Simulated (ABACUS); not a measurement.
# InRh (Pm-3m) in ABACUS: notebook, part 2 of 2

ABACUS 3.10.1.

## (3) Relaxation of cell and atoms, PBE, target pressure 30 GPa, at which the enthalpy is minimised

The input, run_abacus.py:

```python
"""ABACUS run from a structure file: ASE reads it, the script writes STRU, KPT and INPUT."""
import re
import subprocess
import spglib
from ase import Atoms
from ase.io import read
from ase.units import Bohr

atoms = read("InRh.cif")
cell, frac, numbers = spglib.standardize_cell((atoms.cell[:], atoms.get_scaled_positions(), atoms.numbers), to_primitive=True, symprec=1e-4)
atoms = Atoms(numbers=numbers, cell=cell, scaled_positions=frac, pbc=True)  # the primitive cell
atoms = atoms[(-atoms.numbers).argsort(kind="stable")]  # ABACUS lists atoms element by element
pseudo = {'In': 'In.upf', 'Rh': 'Rh.upf'}
orbital = {}
magmoms = None
kmesh = [6, 6, 6]
params = {
    'suffix': 'InRh',
    'calculation': 'cell-relax',
    'basis_type': 'pw',
    'pseudo_dir': './',
    'symmetry': 1,
    'dft_functional': 'pbe',
    'ecutwfc': 89,
    'pseudo_rcut': 7,
    'nspin': 1,
    'nbands': 19,
    'ks_solver': 'dav',
    'smearing_method': 'fd',
    'smearing_sigma': 0.00367493,
    'scf_thr': 1e-08,
    'scf_nmax': 100,
    'mixing_type': 'broyden',
    'mixing_beta': 0.7,
    'cal_force': 1,
    'cal_stress': 1,
    'relax_nmax': 60,
    'force_thr_ev': 0.005,
    'relax_method': 'cg',
    'out_stru': 1,
    'stress_thr': 0.2,
    'press1': 300,
    'press2': 300,
    'press3': 300,
    'kpar': 4,
}

symbols = atoms.get_chemical_symbols()
elements = list(dict.fromkeys(symbols))
lines = ["ATOMIC_SPECIES"] + [f"{e} {atoms.get_masses()[symbols.index(e)]:.4f} {pseudo[e]}" for e in elements]
if orbital:
    lines += ["", "NUMERICAL_ORBITAL"] + [orbital[e] for e in elements]
lines += ["", "LATTICE_CONSTANT", f"{1 / Bohr:.10f}", "", "LATTICE_VECTORS"]
lines += [" ".join(f"{x:.10f}" for x in v) for v in atoms.cell]
lines += ["", "ATOMIC_POSITIONS", "Direct"]
for e in elements:
    lines += ["", e, "0.0", str(symbols.count(e))]
    for i, p in enumerate(atoms.get_scaled_positions(wrap=False)):
        if symbols[i] == e:
            mag = "" if magmoms is None else " mag " + " ".join(str(x) for x in (magmoms[i] if isinstance(magmoms[i], list) else [magmoms[i]]))
            lines.append(" ".join(f"{x:.10f}" for x in p) + " 1 1 1" + mag)
open("STRU", "w").write("\n".join(lines) + "\n")
open("KPT", "w").write("K_POINTS\n0\nGamma\n%d %d %d 0 0 0\n" % tuple(kmesh))
open("INPUT", "w").write("INPUT_PARAMETERS\n" + "".join(f"{k:<20s}{v}\n" for k, v in params.items()))

done = subprocess.run(['mpirun', '-np', '4', 'abacus'])
if done.returncode:
    raise SystemExit(done.returncode)
log = open("OUT.InRh/running_cell-relax.log").read()
print("final energy (eV):", re.findall(r"FINAL_ETOT_IS (\S+)", log))
```

The input, InRh.cif:

```cif
data_InRh
_cell_length_a 3.19600000
_cell_length_b 3.19600000
_cell_length_c 3.19600000
_cell_angle_alpha 90.00000000
_cell_angle_beta 90.00000000
_cell_angle_gamma 90.00000000
_space_group_name_H-M_alt 'Pm-3m'
_space_group_name_Hall '-P 4 2 3'
_space_group_IT_number 221
loop_
_space_group_symop_operation_xyz
'x,y,z'
'-x,-y,-z'
'-y,x,z'
'y,-x,-z'
'-x,-y,z'
'x,y,-z'
'y,-x,z'
'-y,x,-z'
'x,-y,-z'
'-x,y,z'
'-y,-x,-z'
'y,x,z'
'-x,y,-z'
'x,-y,z'
'y,x,-z'
'-y,-x,z'
'z,x,y'
'-z,-x,-y'
'z,-y,x'
'-z,y,-x'
'z,-x,-y'
'-z,x,y'
'z,y,-x'
'-z,-y,x'
'-z,x,-y'
'z,-x,y'
'-z,-y,-x'
'z,y,x'
'-z,-x,y'
'z,x,-y'
'-z,y,x'
'z,-y,-x'
'y,z,x'
'-y,-z,-x'
'x,z,-y'
'-x,-z,y'
'-y,z,-x'
'y,-z,x'
'-x,z,y'
'x,-z,-y'
'-y,-z,x'
'y,z,-x'
'-x,-z,-y'
'x,z,y'
'y,-z,-x'
'-y,z,x'
'x,-z,y'
'-x,z,-y'
loop_
_atom_site_label
_atom_site_type_symbol
_atom_site_symmetry_multiplicity
_atom_site_Wyckoff_symbol
_atom_site_fract_x
_atom_site_fract_y
_atom_site_fract_z
_atom_site_occupancy
In1 In 1 b 0.5000000000 0.5000000000 0.5000000000 1
Rh1 Rh 1 a 0.0000000000 0.0000000000 0.0000000000 1
```

Potentials or basis: PseudoDojo NC SR 0.4.1 PBE standard, plane waves.

Command:

```
$ OMP_NUM_THREADS=1 python run_abacus.py > log
```

running log:

```text
ABACUS v3.10.1

               Atomic-orbital Based Ab-initio Computation at UStc

 ------------------------------------------------------------------------------------

 READING GENERAL INFORMATION
                           global_out_dir = OUT.InRh/
                           global_in_card = INPUT
                               pseudo_dir = ./
                              orbital_dir =
                                    DSIZE = 4
                                    GSIZE = 1

 READING UNITCELL INFORMATION
                                    ntype = 2
                  lattice constant (Bohr) = 1.88973
              lattice constant (Angstrom) = 1

 READING ATOM TYPE 1
                               atom label = In
                      L=0, number of zeta = 1
                      L=1, number of zeta = 1
                      L=2, number of zeta = 1
             number of atom for this type = 1

 READING ATOM TYPE 2
                               atom label = Rh
                      L=0, number of zeta = 1
                      L=1, number of zeta = 1
                      L=2, number of zeta = 1
             number of atom for this type = 1

                        TOTAL ATOM NUMBER = 2
DIRECT COORDINATES
    atom                   x                   y                   z     mag                  vx                  vy                  vz
taud_In1            0.5000000000        0.5000000000        0.5000000000  0.0000        0.0000000000        0.0000000000        0.0000000000
taud_Rh1            0.0000000000        0.0000000000        0.0000000000  0.0000        0.0000000000        0.0000000000        0.0000000000

                          Volume (Bohr^3) = 220.301
                             Volume (A^3) = 32.6452

 Lattice vectors: (Cartesian coordinate: in unit of a_0)
               +3.196                  +0                  +0
                   +0              +3.196                  +0
                   +0                  +0              +3.196
 Reciprocal vectors: (Cartesian coordinate: in unit of 2 pi/a_0)
            +0.312891                  -0                  +0
                   -0           +0.312891                  -0
                   +0                  -0           +0.312891
 The esolver type has been set to : ksdft_pw

                PAO radial cut off (Bohr) = 7

 Read in pseudopotential file is In.upf
                     pseudopotential type = NC
          exchange-correlation functional = PBE
                 nonlocal core correction = 1
                        valence electrons = 13
                                     lmax = 2
                           number of zeta = 3
                     number of projectors = 6
                           L of projector = 0
[... 5 lines left out ...]
                PAO radial cut off (Bohr) = 7

 Read in pseudopotential file is Rh.upf
[... 134 lines left out ...]
[... stars of the k points ...]

[... K-POINTS CARTESIAN COORDINATES: 5 rows ...]

[... K-POINTS DIRECT COORDINATES: 5 rows ...]

 SETUP PLANE WAVES FOR WAVE FUNCTIONS
     energy cutoff for wavefunc (unit:Ry) = 89
              fft grid for wave functions = [ 40, 40, 40 ]
                    number of plane waves = 3743
                         number of sticks = 293

 PARALLEL PW FOR WAVE FUNCTIONS
     PROC   COLUMNS(POT)             PW
        1            293           3743
 --------------- sum -------------------
        1            293           3743

 SETUP NONLOCAL PSEUDOPOTENTIALS IN PLANE WAVE BASIS
 In non-local projectors:
 projector 1 L=0
 projector 2 L=0
 projector 3 L=1
 projector 4 L=1
 projector 5 L=2
 projector 6 L=2
 Rh non-local projectors:
 projector 1 L=0
 projector 2 L=0
 projector 3 L=1
 projector 4 L=1
 projector 5 L=2
 projector 6 L=2
      TOTAL NUMBER OF NONLOCAL PROJECTORS = 36

 Init Non-Local PseudoPotential table :
 Init Non-Local-Pseudopotential done.

                                     npwx = 3119

 Make real space PAO into reciprocal space.
       max mesh points in Pseudopotential = 701
     dq(describe PAO in reciprocal space) = 0.01
                                    max q = 1894

 number of pseudo atomic orbitals for In is 3
WARNING: norm of atomic wavefunction # 2 of atomic type In is 0.999278, renormalized
WARNING: norm of atomic wavefunction # 3 of atomic type In is 0.978005, renormalized

 number of pseudo atomic orbitals for Rh is 4
WARNING: norm of atomic wavefunction # 3 of atomic type Rh is 0.999879, renormalized
WARNING: norm of atomic wavefunction # 4 of atomic type Rh is 0.992569, renormalized

 -------------------------------------------
 STEP OF RELAXATION : 1
 -------------------------------------------
                                 init_chg = atomic

 PW ALGORITHM --------------- ION=   1  ELEC=   1--------------------------------
 Notice: Threshold on eigenvalues was too large.
 hsover_error=0.3 > DRHO=0.0649229
 Origin diag ethr = 0.01
 New diag ethr = 0.00021641
[... 391 lines left out ...]
 Largest gradient in stress is 58.092872 kbar.
 Threshold is 0.200000 kbar.

 Relaxation is not converged yet!
Too many Brent steps, let's do next CG step
DIRECT COORDINATES
    atom                   x                   y                   z     mag                  vx                  vy                  vz
taud_In1            0.5000000000        0.5000000000        0.5000000000  0.0000        0.0000000000        0.0000000000        0.0000000000
taud_Rh1            0.0000000000        0.0000000000        0.0000000000  0.0000        0.0000000000        0.0000000000        0.0000000000

                          Volume (Bohr^3) = 175.790465
                             Volume (A^3) = 26.049428
[... 353 lines left out ...]
 Largest gradient in stress is 129.444659 kbar.
 Threshold is 0.200000 kbar.

 Relaxation is not converged yet!
Too many Brent steps, let's do next CG step
DIRECT COORDINATES
    atom                   x                   y                   z     mag                  vx                  vy                  vz
taud_In1            0.5000000000        0.5000000000        0.5000000000  0.0000        0.0000000000        0.0000000000        0.0000000000
taud_Rh1            0.0000000000        0.0000000000        0.0000000000  0.0000        0.0000000000        0.0000000000        0.0000000000

                          Volume (Bohr^3) = 209.569381
                             Volume (A^3) = 31.054941
[... 467 lines left out ...]
 Largest gradient in stress is 0.095369 kbar.
 Threshold is 0.200000 kbar.

 Relaxation is converged!

 --------------------------------------------
 !FINAL_ETOT_IS -5000.2846306630171966 eV
 --------------------------------------------
```

STRU:

```text
ATOMIC_SPECIES
In 114.8180 In.upf
Rh 102.9055 Rh.upf

LATTICE_CONSTANT
1.8897261258

LATTICE_VECTORS
3.1960000000 0.0000000000 0.0000000000
0.0000000000 3.1960000000 0.0000000000
0.0000000000 0.0000000000 3.1960000000

ATOMIC_POSITIONS
Direct

In
0.0
1
0.5000000000 0.5000000000 0.5000000000 1 1 1

Rh
0.0
1
0.0000000000 0.0000000000 0.0000000000 1 1 1
```

Results:

```
Free energy                                            : -5000.2846 eV
Relaxed volume                                         : 14.78 Å³/atom
Relaxed cell                                           : a = 3.092 Å, b = 3.092 Å, c = 3.092 Å, α = 90.00°, β = 90.00°, γ = 90.00°
Space group after relaxing (to 0.05 Å)                 : Pm-3m (No. 221)
Energy change on relaxing (the enthalpy is what falls) : +166.1 meV/atom
Ionic steps                                            : 12
Pressure after relaxing                                : 30.0 GPa
Band gap on the k mesh                                 : none (metal or under the smearing width)
```

Step by step:
```
step  energy change (eV)  largest force (eV/Å)  pressure (GPa)  volume (Å³)
   1              0.0000                0.0000            6.62        32.65
   2              4.3533                0.0000          182.23        22.32
   3              0.0734                0.0000           13.90        31.49
   4              0.2278                0.0000           24.19        30.18
   5              1.4632                0.0000           78.56        26.05
   6              0.0660                0.0000           13.33        31.57
   7              0.1151                0.0000           17.04        31.05
   8              0.1151                0.0000           17.06        31.05
   9              0.1151                0.0000           17.05        31.05
  10              0.4098                0.0000           33.98        29.17
  11              0.3273                0.0000           29.73        29.58
  12              0.3322                0.0000           29.99        29.56
```

Final structure:
```xyz
2
Lattice="3.0919 0.0000 0.0000 0.0000 3.0919 0.0000 0.0000 0.0000 3.0919" Properties=species:S:1:pos:R:3 pbc="T T T"
In    1.5459    1.5459    1.5459
Rh    0.0000    0.0000    0.0000
```

Levels at points of the mesh, in eV from the Fermi level:
```
           k point  band 13  band 14  band 15  band 16
(0.00, 0.00, 0.00)    -1.33    -1.33    -1.33     4.95
(0.50, 0.00, 0.00)    -2.98    -2.98    -1.49     0.13
(0.50, 0.50, 0.00)    -2.60    -1.96    -1.96    -0.54
(0.50, 0.50, 0.50)    -0.46    -0.46     0.85     4.63
```
